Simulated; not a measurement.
# Formation energy of NaC

Level of theory: DFT, PBE, scalar-relativistic, no spin polarisation; plane waves to 420 eV with PAW datasets, 10×10×10 k-mesh, Gaussian smearing of 0.05 eV; PAW files: the program's generated set soft_2.

The chain of runs began from a cell as deposited in COD, expanded in volume.

The structure is orthorhombic, space group Immm (No. 71). The conventional cell has a = 4.177 Å, b = 5.430 Å, c = 6.372 Å, α = 90.00°, β = 90.00°, γ = 90.00°. Na (site symmetry mm2) has 6 C at 2.60 to 2.72 Å as nearest neighbours. Around C (site symmetry m2m) lie 1 C at 1.26 Å. (Neighbours are counted to 15 % beyond the shortest distance.)

The elements were computed in their standard states with the same datasets, cutoff and functional. Total energies depend on the potentials used, so only differences within one code and one set of settings carry meaning.

Energy of the relaxed cell (4 atoms, smearing extrapolated to zero): -3473.833 eV. Elements, in eV/atom: Na -1486.415, C -250.944.

Task: What is the formation energy?

Result: [-3473.833 − (2 × -1486.415 + 2 × -250.944)] / 4 = 0.22 eV/atom, or 21 kJ per mole of atoms.

The value is for 0 K, without zero-point energy. A positive value means that this structure is unstable even against the elements at this level.

The PBE single point behind this (4 atoms in its input) took 38 s (wall time) on 2 threads of Arm Neoverse V2, with a peak memory of 0.76 GiB. Command: `dft run input.yaml --threads 2 --pin off --max-ram 2662MiB --backend cpu --events-out ev --progress --plain --runs-dir out`. The host was shared, and the program was a development build.
